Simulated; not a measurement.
The calculation used DFT PBE, scalar-relativistic, plane waves, PAW. Settings: cutoff 420 eV, Γ-centred meshes spaced at most about 0.3 Å⁻¹, and about 0.25 Å⁻¹ or finer for metals (2π included), Gaussian smearing. Collinear spin in cells that started with moments and kept them past the coarse steps, no spin elsewhere.

Temperature and zero-point effects are left out.

Two forms of Sc2In were relaxed alike.

A. (site moments Sc 0.3 (×2) μB)

```xyz
3
Lattice="3.1612 0.0000 0.0000 0.0000 3.1612 0.0000 0.0000 0.0000 7.7215" Properties=species:S:1:pos:R:3 pbc="T T T"
Sc    1.5806    1.5806    6.6169
Sc    0.0000    0.0000    4.2888
In    0.0000    0.0000    1.2620
```

B. (no spin)

```xyz
6
Lattice="5.0590 0.0000 0.0000 -2.5295 4.3812 0.0000 0.0000 0.0000 6.2938" Properties=species:S:1:pos:R:3 pbc="T T T"
Sc    0.0000    0.0000    0.0000
Sc    0.0000    0.0000    3.1469
Sc    0.0000    2.9208    4.7204
Sc    2.5295    1.4604    1.5735
In    0.0000    2.9208    1.5735
In    2.5295    1.4604    4.7204
```

Question: Which would you expect to be lower, and how large is the difference?

Answer: B is lower, by 0.41 eV/atom. A has space group P4mm (No. 99), 25.7 Å³/atom and no gap on its mesh; B has the Ni2In type, space group P6_3/mmc (No. 194), 23.3 Å³/atom and no gap. Counting all near atoms (those within 1.25 times the shortest distance at each site; a slash parts the counts of unlike sites), A has Sc 9/12, In 9 and B has Sc 11/14, In 11. Their magnetic states differ too. The denser one is the lower, and pressure would at first widen the difference. In A, around Sc on its first site lie 8 Sc at 3.16–3.23 Å and 4 In at 3.26 Å; Sc on its second site has 1 In at 3.03 Å and 8 Sc at 3.16–3.23 Å; around In lie 1 Sc at 3.03 Å, 4 In at 3.16 Å and 4 Sc at 3.26 Å. In B, Sc on a site of symmetry -3m has 8 Sc at 3.15–3.32 Å and 6 In at 3.32 Å; around Sc on a site of symmetry -6m2 lie 3 In at 2.92 Å, 2 In at 3.15 Å and 6 Sc at 3.32 Å; In has 3 Sc at 2.92 Å and 8 Sc at 3.15–3.32 Å. Origin: A was invented; B is a Materials Project cell, relaxed.

A magnetic state wasn't ruled out in cells without spin, among them P6_3/mmc. Another magnetic order may lie lower. With atoms moved at random, P6_3/mmc came back. Other cells relaxed within their symmetry can be saddle points.

Timing: of two of the runs behind this (PBE cell relaxation; inputs of 3 to 6 atoms), the shorter took 53 s of wall time and the longer 7.7 min, on one thread of Intel Xeon 6975P-C (Granite Rapids). Launch command: `dft run input.yaml --threads 1 --pin off --max-ram 2560MiB --backend cpu --events-out ev --progress --plain --runs-dir out`. The hosts were shared, so the times are rough. The program was a development build.
